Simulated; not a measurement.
## WN2 under changes of volume

One of the cells (13.180 Å³/atom); the others are scaled copies at fixed shape and fractional positions:

```
CELL_PARAMETERS angstrom
1.44500 0.83427 5.46667
-1.44500 0.83427 5.46667
0.00000 -1.66854 5.46667
ATOMIC_POSITIONS crystal
W 0.00000 0.00000 0.00000
N 0.82300 0.82300 0.82300
N 0.17700 0.17700 0.17700
```

| Quantity | Value |
| --- | --- |
| Program | unnamed code |
| Functional | PBEsol |
| Potentials or basis | built-in PAW |
| Cutoff | 420 eV (not typed: the program's choice for these potentials) |
| k mesh | 11 × 11 × 11 |
| Occupations | fermi-dirac, width 0.05 eV |
| Spin | no spin polarisation |

```csv
volume (Å³/atom),energy over the lowest point (meV/atom),pressure (GPa),largest force (eV/Å)
12.390,0.00,-18.1,0.505
12.653,31.78,-20.6,0.409
12.917,67.44,-22.8,0.322
13.180,106.61,-24.8,0.244
13.444,148.81,-26.5,0.171
13.708,193.78,-28.0,0.102
13.971,?,?,?
```

Question: What does the run at 13.971 Å³/atom give?

Answer: Energy over the lowest point 241.14 meV/atom; pressure -29.4 GPa; largest force 0.036 eV/Å.

Worked out: A Birch-Murnaghan fit of order 3 (a polynomial in V^(-2/3)) to the other rows has no minimum within the range. It gives 240.92 meV/atom at 13.971 Å³/atom, against the run's 241.14, and -dE/dV = -29.4 GPa, against -29.4.

Energies are extrapolated to zero smearing.

Caveats: the PAW data sets come from PBE, with cores solved anew for the run's functional, which leaves a small shift of forces and pressure.

Timing: 7 timed runs behind this (PBEsol single point; inputs of 3 atoms) took 3.9 to 6.8 s of wall time each (median 4.3 s), on one thread of Intel Xeon at 2.3 GHz. Launch command: `dft run input.yaml --threads 1 --pin off --max-ram 3584MiB --backend cpu --events-out ev --progress --plain --runs-dir out`. The hosts were shared with other jobs. The program was a development build.
